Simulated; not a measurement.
A run of the program:

Contents of input.yaml:

```yaml
crystal:
  lattice:
    - [3.639, 0.0, 0.0]
    - [-1.8195, 3.1514664444, 0.0]
    - [0.0, 0.0, 5.868]
  atoms:
    - { symbol: Sn, position: [0.0, 0.0, 0.0] }
    - { symbol: S, position: [0.6666666667, 0.3333333333, 0.75] }
    - { symbol: S, position: [0.3333333333, 0.6666666667, 0.25] }
hamiltonian:
  xc: blyp
  pseudopotentials: { kind: paw }
  dispersion: d3bj
kpoints:
  mp_grid: { grid: [8, 8, 5] }
scf:
  occupations: { method: fermi_dirac, width: 0.05 }
output:
  forces: true
  stress: true
relax:
  f_tol: 0.01
  max_steps: 40
  cell: { stress_tol: 0.05 }
```

Potentials or basis: built-in PAW.

Run with:

```sh
$ dft run input.yaml --threads 2 --pin off --max-ram 5120MiB --backend cpu --events-out ev --progress --plain --runs-dir out
```

Hardware: 2 threads of Intel(R) Xeon(R) CPU @ 2.60GHz (Ice Lake) (shared host).

**Question.** Estimate the wall time of this run.

**Answer.** It took 6 s on 2 threads of Intel(R) Xeon(R) CPU @ 2.60GHz (Ice Lake) (shared host), peak memory 0.43 GiB. Counts: scf iterations 32, plane waves 1303, k points 40, bands 17, ion steps 6.
